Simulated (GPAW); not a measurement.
# BN (P6_3/mmc) in GPAW: settings compared, part 2 of 2

GPAW 26.7.0.

## Step 4: Relaxation of cell and atoms, PBEsol+D3(BJ)

Contents of run.py:

```python
from ase.calculators.mixing import SumCalculator
from ase.filters import FrechetCellFilter
from ase.io import read, write
from ase.optimize import LBFGS
from dftd3.ase import DFTD3
from gpaw import GPAW, PW, setup_paths

setup_paths.insert(0, '.')

atoms = read('BN.xyz')

calc = GPAW(mode=PW(800),
            xc='PBEsol',
            kpts={'size': (12, 12, 4), 'gamma': True},
            occupations={'name': 'fermi-dirac', 'width': 0.1},
            nbands=18,
            convergence={'density': 1e-05, 'forces': 0.0001},
            maxiter=150,
            txt='gpaw.txt')
atoms.calc = SumCalculator([calc, DFTD3(method='pbesol', damping='d3bj')])
opt = LBFGS(FrechetCellFilter(atoms), trajectory='relax.traj', logfile='-')
done = opt.run(fmax=0.05, steps=40)
calc.write('gs.gpw')
write('result.traj', atoms)
print('Converged:', done)
print('Cell:', atoms.cell.cellpar().round(4))
print('Volume:', round(atoms.get_volume(), 4))
print(atoms.get_scaled_positions().round(5))
```

Contents of BN.xyz:

```xyz
4
Lattice="2.4982400000 0.0000000000 0.0000000000 -1.2491200000 2.1635393048 0.0000000000 0.0000000000 0.0000000000 6.6357000000" Properties=species:S:1:pos:R:3 pbc="T T T"
N      1.2491200001      0.7211797682      1.6589250000
N     -0.0000000001      1.4423595366      4.9767750000
B      1.2491200001      0.7211797682      4.9767750000
B     -0.0000000001      1.4423595366      1.6589250000
```

Potentials or basis: PAW data sets generated in the run's folder for this functional, pw.

Run with:

```sh
$ gpaw-setup -f PBEsol B N
$ OMP_NUM_THREADS=1 python run.py
```

gpaw.txt:

```text
__  _  _
 | _ |_)|_||  |
 |__||  | ||/\| - 26.7.0

Input parameters:
  mode=PW(ecut=800.0),
  convergence={'density': 1e-05, 'forces': 0.0001},
  kpts=MonkhorstPack(size=(12, 12, 4), gamma=True),
  maxiter=150,
  nbands=18,
  occupations=Occupations(name='fermi-dirac', width=0.1),
  xc=XC(name='PBEsol')

Diagonalizing LCAO Hamiltonian
Converting LCAO to pw mode

        N B

        B N

Atoms  # Å, Bohr magnetons
|   | symbol |         x |        y |        z |    initial magnetic moments |
|---|--------|-----------|----------|----------|-----------------------------|
| 0 |      N |  1.249120 | 0.721180 | 1.658925 | ( 0.0000,  0.0000,  0.0000) |
| 1 |      N | -0.000000 | 1.442360 | 4.976775 | ( 0.0000,  0.0000,  0.0000) |
| 2 |      B |  1.249120 | 0.721180 | 4.976775 | ( 0.0000,  0.0000,  0.0000) |
| 3 |      B | -0.000000 | 1.442360 | 1.658925 | ( 0.0000,  0.0000,  0.0000) |

Unit cell  # Å
| periodic |         x |        y |        z |  lengths |     angles |
|----------|-----------|----------|----------|----------|------------|
|      yes |  2.498240 | 0.000000 | 0.000000 | 2.498240 |  90.000000 |
|      yes | -1.249120 | 2.163539 | 0.000000 | 2.498240 |  90.000000 |
|      yes |  0.000000 | 0.000000 | 6.635700 | 6.635700 | 120.000000 |

Number of symmetries: 12
Symmetry operations  # r_c * U_cc + t_c -> r_c
|    | kind |            matrix            |
|----|------|------------------------------|
|  0 |  σ   |  1, 1, 0,  0,-1, 0,  0, 0, 1 |
|  1 |  S6  |  1, 1, 0, -1, 0, 0,  0, 0,-1 |
|  2 |  E   |  1, 0, 0,  0, 1, 0,  0, 0, 1 |
|  3 |  C2  |  1, 0, 0, -1,-1, 0,  0, 0,-1 |
|  4 |  C2  |  0, 1, 0,  1, 0, 0,  0, 0,-1 |
|  5 |  C3  |  0, 1, 0, -1,-1, 0,  0, 0, 1 |
|  6 |  S6  |  0,-1, 0,  1, 1, 0,  0, 0,-1 |
|  7 |  σ   |  0,-1, 0, -1, 0, 0,  0, 0, 1 |
|  8 |  σ   | -1, 0, 0,  1, 1, 0,  0, 0, 1 |
[... 198 lines left out ...]
Stress tensor  # eV/Ang^3
|         x |         y |         z |
|-----------|-----------|-----------|
| -0.013045 |  0.000000 |  0.000000 |
|  0.000000 | -0.013045 |  0.000000 |
|  0.000000 |  0.000000 | -0.000011 |

Forces  # eV/Ang
|        x |       y |        z |
|----------|---------|----------|
| -0.00000 | 0.00000 | -0.00089 |  # N    0
|  0.00000 | 0.00000 |  0.00089 |  # N    1
| -0.00000 | 0.00000 | -0.00012 |  # B    2
| -0.00000 | 0.00000 |  0.00012 |  # B    3

Interpolating wave functions to new cell
[... 5 lines left out ...]
Atoms  # Å, Bohr magnetons
|   | symbol |         x |        y |        z |    initial magnetic moments |
[... 467 lines left out ...]

Stress tensor  # eV/Ang^3
|        x |         y |         z |
|----------|-----------|-----------|
| 0.011721 | -0.000000 |  0.000000 |
| 0.000000 |  0.011721 |  0.000000 |
| 0.000000 | -0.000000 | -0.004896 |

Forces  # eV/Ang
|        x |        y |        z |
|----------|----------|----------|
| -0.00000 |  0.00000 |  0.01010 |  # N    0
|  0.00000 |  0.00000 | -0.01010 |  # N    1
|  0.00000 |  0.00000 |  0.00969 |  # B    2
|  0.00000 | -0.00000 | -0.00969 |  # B    3
[... 171 lines left out ...]
SCF iterations
|iter     | |      energy | eigst |  dens |force |
|---------|-|-------------|-------|-------|------|
|iter:   1| |  -36.777359 | -1.92 |       |      |
|iter:   2| |  -36.776160 | -4.55 | -2.03 |      |
|iter:   3| |  -36.770840c| -3.36 | -2.07 |      |
|iter:   4| |  -36.770705c| -4.67 | -2.71 |      |
|iter:   5| |  -36.770704c| -5.60 | -3.18 |      |
|iter:   6| |  -36.770708c| -6.84 | -3.84 |      |
|iter:   7| |  -36.770708c| -7.59c| -4.74 |      |
|iter:   8| |  -36.770708c| -8.20c| -5.13c|      |
|iter:   9| |  -36.770708c| -8.56c| -5.45c|-3.94 |
|iter:  10| |  -36.770708c| -9.24c| -6.67c|-4.63c|

Converged in 10 steps
Energy contributions relative to reference atoms: (reference = -4283.654871)

Energy contributions:
  Kinetic:          35.951721
  Coulomb:         -36.415295
  Zero:              0.203775
  External:          0.000000
  Xc:              -36.510909
  Entropy:          -0.000000
  Spinorbit:         0.000000
  ----------------------------
  Free energy:     -36.770708
  Extrapolated:    -36.770708
[... 26 lines left out ...]
Gap: 4.079 eV
Transition (v -> c):
  (s=0, k=49, n=7, [0.42, 0.33, 0.00]) -> (s=0, k=66, n=8, [0.50, 0.50, 0.00])
Direct/indirect transitions are different
Direct gap: 4.457 eV
Transition at: (s=0, k=66, n=7, [0.50, 0.50, 0.00])

Stress tensor  # eV/Ang^3
|         x |        y |         z |
|-----------|----------|-----------|
|  0.012132 | 0.000000 |  0.000000 |
| -0.000000 | 0.012132 | -0.000000 |
|  0.000000 | 0.000000 | -0.006259 |

Forces  # eV/Ang
|        x |        y |        z |
|----------|----------|----------|
| -0.00000 |  0.00000 |  0.00930 |  # N    0
|  0.00000 |  0.00000 | -0.00930 |  # N    1
| -0.00000 | -0.00000 |  0.00831 |  # B    2
|  0.00000 |  0.00000 | -0.00831 |  # B    3
[... 225 lines left out ...]
Gap: 4.030 eV
Transition (v -> c):
  (s=0, k=49, n=7, [0.42, 0.33, 0.00]) -> (s=0, k=66, n=8, [0.50, 0.50, 0.00])
Direct/indirect transitions are different
Direct gap: 4.374 eV
Transition at: (s=0, k=66, n=7, [0.50, 0.50, 0.00])

Stress tensor  # eV/Ang^3
|        x |         y |         z |
|----------|-----------|-----------|
| 0.000149 | -0.000000 | -0.000000 |
| 0.000000 |  0.000149 | -0.000000 |
| 0.000000 | -0.000000 | -0.013316 |

Forces  # eV/Ang
|        x |        y |        z |
|----------|----------|----------|
| -0.00000 | -0.00000 | -0.00219 |  # N    0
|  0.00000 |  0.00000 |  0.00219 |  # N    1
|  0.00000 |  0.00000 | -0.00385 |  # B    2
| -0.00000 | -0.00000 |  0.00385 |  # B    3
[... 237 lines left out ...]
Forces  # eV/Ang
|        x |        y |        z |
|----------|----------|----------|
| -0.00000 | -0.00000 | -0.00458 |  # N    0
|  0.00000 |  0.00000 |  0.00458 |  # N    1
|  0.00000 |  0.00000 | -0.00604 |  # B    2
|  0.00000 |  0.00000 |  0.00604 |  # B    3

# Writing to gs.gpw (mode='')
```

stdout:

```text
Step          Energy          fmax
LBFGS:    0      -37.185907        0.104055
LBFGS:    1      -37.185995        0.103566
LBFGS:    2      -37.188275        0.206345
LBFGS:    3      -37.188313        0.209913
LBFGS:    4      -37.186304        0.108474
LBFGS:    5      -37.186812        0.032835
Converged: True
Cell: [  2.5004   2.5004   6.2355  90.      90.     120.    ]
Volume: 33.7604
[[0.66667 0.33333 0.24991]
 [0.33333 0.66667 0.75009]
 [0.66667 0.33333 0.75016]
 [0.33333 0.66667 0.24984]]
```

Results:

```yaml
Free_energy: -37.1868 eV
Relaxed_volume: 8.44 Å³/atom
Relaxed_cell: a = 2.500 Å, b = 2.500 Å, c = 6.235 Å, α = 90.00°, β = 90.00°, γ = 120.00°
Space_group_after_relaxing_to_0.05_Å: P6_3/mmc (No. 194)
Energy_gained_by_relaxing: 0.2 meV/atom
Ionic_steps: 6
Pressure_after_relaxing: -0.4 GPa
Largest_force_after_relaxing: 0.006 eV/Å
Band_gap_on_the_k_mesh: 4.04 eV, indirect (least direct gap 4.39 eV)
Dispersion_energy_per_atom: -0.108 eV
```

Forces in eV/Å, atoms in the order of the input:
```
N    0.000  0.000 -0.005
N    0.000  0.000  0.005
B    0.000  0.000 -0.006
B    0.000  0.000  0.006
```

The path:
```csv
step,energy change (eV),largest force (eV/Å),pressure (GPa),volume (Å³)
1,0.0000,0.0009,-0.43,35.87
2,-0.0001,0.0007,-0.47,35.86
3,-0.0024,0.0101,-2.89,35.07
4,-0.0024,0.0093,-2.88,34.85
5,-0.0004,0.0039,-1.33,33.80
6,-0.0009,0.0061,-0.39,33.76
```

Final structure:
```
N B
1.0
     2.50036    0.00000    0.00000
    -1.25018    2.16538    0.00000
     0.00000    0.00000    6.23549
N B
2 2
Direct
  0.66667 0.33333 0.24991
  0.33333 0.66667 0.75009
  0.66667 0.33333 0.75016
  0.33333 0.66667 0.24984
```

Levels at points of the mesh, in eV from the valence-band top:
| k point | band 5 | band 6 | band 7 | band 8 | band 9 | band 10 | band 11 | band 12 |
| --- | --- | --- | --- | --- | --- | --- | --- | --- |
| (0.00, 0.00, 0.00) | -1.37 | -1.37 | -1.30 | -1.30 | 5.46 | 10.88 | 11.45 | 11.45 |
| (0.00, 0.00, 0.50) | -1.34 | -1.34 | -1.34 | -1.34 | 8.22 | 8.22 | 11.55 | 11.55 |
| (0.50, 0.50, 0.00) | -4.22 | -4.11 | -1.77 | -0.35 | 4.04 | 5.87 | 9.51 | 9.81 |
| (0.50, 0.50, 0.50) | -4.17 | -4.17 | -1.01 | -1.00 | 4.57 | 4.58 | 9.89 | 9.89 |

Caveat: the real-space grid changes only in steps as the cell moves. A k mesh can miss the band edges.

## Step 5: Overview

| task | level | potentials or basis | cell | smearing | optimizer | fmax | max steps | convergence | gap on the mesh (eV) | pressure (GPa) |
| --- | --- | --- | --- | --- | --- | --- | --- | --- | --- | --- |
| single point | PBE | GPAW PAW data sets (gpaw-data 1.2.1), pw | as given | gaussian 0.02 eV | - | - | - | - | 4.29 | 4.3 |
| single point | RPBE | the program's PAW data sets (release 1.2.1) made for this functional, pw | as given | gaussian 0.05 eV | - | - | - | - | 4.40 | 8.3 |
| relaxation of cell and atoms | PBEsol+D3(BJ) | PAW data sets generated in the run's folder for this functional, pw | relaxed | fermi-dirac 0.1 eV | LBFGS | 0.05 eV/Å | 40 | density=1e-05 forces=0.0001 | 4.04 | -0.4 |

Alike in all rows: no spin polarisation; k mesh 12 × 12 × 4; cutoff (eV) 800.

Caveats: this functional lacks dispersion, which binds the layers, so the pressure and a relaxed spacing across them are unreliable (some runs); the real-space grid changes only in steps as the cell moves (some runs).

Absolute energies hang on the potentials; compare differences alone.
